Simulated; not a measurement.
**Na$_{2}$S: what symmetry allows forces and stress to be**

```yaml
crystal:
  lattice:
    - [0.00000, 3.26300, 3.26300]
    - [3.26300, 0.00000, 3.26300]
    - [3.26300, 3.26300, 0.00000]
  atoms:
    - { symbol: Na, position: [0.25000, 0.25000, 0.25000] }
    - { symbol: Na, position: [0.75000, 0.75000, 0.75000] }
    - { symbol: S, position: [0.05746, 0.94254, 0.05746] }
```

Method: DFT PBEsol, scalar-relativistic, plane waves, PAW.

Cutoff 420 eV; k points 8×8×8 on the computed 3-atom cell (Γ-centred); Gaussian smearing, width 0.02 eV; no spin polarisation.

This distorted cell has space group I4mm, with 8 operations.

Q: Without a calculation: in which directions can each atom feel a force?

A: A force must be left unchanged by every operation that keeps its atom in place, so it lies in the space that those operations leave fixed. Atoms that the group maps onto each other feel forces of one size.
```
atom site symmetry operations at the site equivalent to atom allowed force (Cartesian)
 Na1           2mm.                       4                   1   along (0.00, 1.00, 0.00)
 Na2           2mm.                       4                   1   along (0.00, 1.00, 0.00)
  S3            4mm                       8                   3   along (0.00, 1.00, 0.00)
```

That leaves 2 independent force components of 9, tied by 1 condition that the forces sum to zero, so 1 remains. A relaxation in this cell that keeps the symmetry moves the atoms in these directions alone.

Q: And the stress tensor?

A: It must be invariant under the point group, which leaves 2 independent components: yz, xz, xy vanish; xx = zz.

Q: Do the computed values obey this?

A: Yes. Forces (eV/Å):
```
Na1  0.000  0.504  0.000
Na2  0.000  0.504  0.000
S3   0.000 -1.007  0.000
```

Stress (GPa, compression positive, xx yy zz yz xz xy): 1.68 0.11 1.68 0.00 0.00 0.00. The program imposes the same operations on density, forces and stress, so this confirms the analysis and is no independent test of the calculation.

The PBEsol single point behind this (3 atoms in its input) took 2.8 s of wall time on one thread (processor not recorded). The program was a development build.
